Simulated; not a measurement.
**K3VS4: properties at the relaxed cell**

One table from this session's results is given with a row withheld; the runs are named, their logs left out.

Program: an electronic-structure code. Level of theory: DFT PBE, scalar-relativistic, plane waves, PAW. These are calculated values, not measurements.

**Starting point**

It takes space group Pnma (No. 62, orthorhombic). The conventional cell has a = 9.216 Å, b = 10.745 Å, c = 9.312 Å, α = 90.00°, β = 90.00°, γ = 90.00°. K (site symmetry 1) has 7 S at 3.20 to 3.50 Å as nearest neighbours. Around K (site symmetry m) lie 5 S at 3.17 to 3.40 Å. V (site symmetry m) is surrounded by 4 S at 2.16 to 2.17 Å. S (site symmetry m) is surrounded by 1 V at 2.17 Å. S (site symmetry m) is surrounded by 1 V at 2.16 Å. S (site symmetry 1) is surrounded by 1 V at 2.16 Å.

As a file:

```xyz
32
Lattice="9.2159 0.0000 0.0000 0.0000 10.7447 0.0000 0.0000 0.0000 9.3123" Properties=species:S:1:pos:R:3 pbc="T T T"
K     0.4973   10.2505    1.9427
K     4.1107    0.4942    6.5989
K     5.1052    5.8666    2.7134
K     8.7187    4.8781    7.3696
K     8.7187    0.4942    7.3696
K     5.1052   10.2505    2.7134
K     4.1107    4.8781    6.5989
K     0.4973    5.8666    1.9427
K     1.2614    2.6862    3.9010
K     3.3466    8.0585    8.5572
K     5.8694    2.6862    0.7551
K     7.9545    8.0585    5.4113
V     1.9953    2.6862    9.1821
V     2.6127    8.0585    4.5260
V     6.6032    2.6862    4.7863
V     7.2207    8.0585    0.1301
S     0.0109    2.6862    0.7416
S     4.5971    8.0585    5.3977
S     4.6188    2.6862    3.9145
S    -0.0109    8.0585    8.5707
S     1.8159    2.6862    7.0250
S     2.7921    8.0585    2.3689
S     6.4239    2.6862    6.9434
S     7.4000    8.0585    2.2873
S     3.0521    0.9051    0.4732
S     1.5559    9.8396    5.1293
S     7.6600    4.4672    4.1829
S     6.1639    6.2775    8.8391
S     6.1639    9.8396    8.8391
S     7.6600    0.9051    4.1829
S     1.5559    6.2775    5.1293
S     3.0521    4.4672    0.4732
```

This cell was relaxed beforehand with the same method: volume 28.82 Å³/atom, gap on the mesh 1.60 eV.

Set-up of the first run:

File input.yaml:

```yaml
crystal:
  lattice:
    - [9.215933871, 0.0, 0.0]
    - [0.0, 10.7447071468, 0.0]
    - [0.0, 0.0, 9.3122827937]
  atoms:
    - { symbol: K, position: [0.0539571781, 0.9540021616, 0.2086187924] }
    - { symbol: K, position: [0.4460428219, 0.0459978384, 0.7086187924] }
    - { symbol: K, position: [0.5539571781, 0.5459978384, 0.2913812076] }
    - { symbol: K, position: [0.9460428219, 0.4540021616, 0.7913812076] }
    - { symbol: K, position: [0.9460428219, 0.0459978384, 0.7913812076] }
    - { symbol: K, position: [0.5539571781, 0.9540021616, 0.2913812076] }
    - { symbol: K, position: [0.4460428219, 0.4540021616, 0.7086187924] }
    - { symbol: K, position: [0.0539571781, 0.5459978384, 0.2086187924] }
    - { symbol: K, position: [0.1368733499, 0.25, 0.4189116067] }
    - { symbol: K, position: [0.3631266501, 0.75, 0.9189116067] }
    - { symbol: K, position: [0.6368733499, 0.25, 0.0810883933] }
    - { symbol: K, position: [0.8631266501, 0.75, 0.5810883933] }
    - { symbol: V, position: [0.2165002798, 0.25, 0.9860245823] }
    - { symbol: V, position: [0.2834997202, 0.75, 0.4860245823] }
    - { symbol: V, position: [0.7165002798, 0.25, 0.5139754177] }
    - { symbol: V, position: [0.7834997202, 0.75, 0.0139754177] }
    - { symbol: S, position: [0.001177695, 0.25, 0.0796358332] }
    - { symbol: S, position: [0.498822305, 0.75, 0.5796358332] }
    - { symbol: S, position: [0.501177695, 0.25, 0.4203641668] }
    - { symbol: S, position: [-0.001177695, 0.75, 0.9203641668] }
    - { symbol: S, position: [0.1970403384, 0.25, 0.7543827326] }
    - { symbol: S, position: [0.3029596616, 0.75, 0.2543827326] }
    - { symbol: S, position: [0.6970403384, 0.25, 0.7456172674] }
    - { symbol: S, position: [0.8029596616, 0.75, 0.2456172674] }
    - { symbol: S, position: [0.3311723409, 0.0842397746, 0.0508142405] }
    - { symbol: S, position: [0.1688276591, 0.9157602254, 0.5508142405] }
    - { symbol: S, position: [0.8311723409, 0.4157602254, 0.4491857595] }
    - { symbol: S, position: [0.6688276591, 0.5842397746, 0.9491857595] }
    - { symbol: S, position: [0.6688276591, 0.9157602254, 0.9491857595] }
    - { symbol: S, position: [0.8311723409, 0.0842397746, 0.4491857595] }
    - { symbol: S, position: [0.1688276591, 0.5842397746, 0.5508142405] }
    - { symbol: S, position: [0.3311723409, 0.4157602254, 0.0508142405] }
basis:
  ecutwfc: 420
kpoints:
  mp_grid: { grid: [4, 4, 4] }
hamiltonian:
  xc: pbesol
scf:
  occupations: { method: gaussian, width: 0.02 }
output:
  forces: true
  stress: true
  eigenvalues: true
  write_density: true
  write_potential: true
  elf: true
  volumetric_format: npy
relax:
  adjacent_minimum: "off"
  f_tol: 0.005
  max_steps: 50
  cell: { stress_tol: 0.05 }
```

The run is started by

```bash
> dft run input.yaml --threads 8 --pin off --max-ram 22528MiB --backend cpu --events-out ev --progress --plain --runs-dir out
```

Among the steps run: Relaxing with PBEsol; Relaxing with PBE+D3(BJ); The cell under LDA; The cell under r2SCAN.

One of the session's tables, all rows but one given; the rest of the session is left out.

It belongs to the step «One structure, several functionals». 

```
functional  a (Å)   b (Å)  c (Å)  volume (Å³/atom)  gap on the mesh (eV)
       PBE  9.216  10.745  9.312             28.82                  1.60
    PBEsol      ?       ?      ?                 ?                     ?
PBE+D3(BJ)  9.045  10.415  9.066             26.69                  1.58
       LDA  8.864  10.135  8.888             24.95                  1.49
    r2SCAN  9.143  10.591  9.178             27.77                  1.87
```

Q: Estimate the row for PBEsol from the others.

The run gave: a (Å): 9.037; b (Å): 10.443; c (Å): 9.089; volume (Å³/atom): 26.81; gap on the mesh (eV): 1.56. In the column «a (Å)» it lies between LDA (8.864) and PBE+D3(BJ) (9.045).

Wall time of the runs with 32 atoms in the input, where recorded: LDA cell relaxation, 3.7 min; PBEsol cell relaxation, 3.9 min; PBE+D3(BJ) cell relaxation, 4.2 min; PBE cell relaxation, 4.9 min; r2SCAN cell relaxation, 6.4 min. They ran on 8 threads of Arm Neoverse V1 or Intel Xeon 6975P-C (Granite Rapids). The times give a sense of scale, and aren't a controlled comparison. The hosts were shared, so the times are rough. The program was a development build.
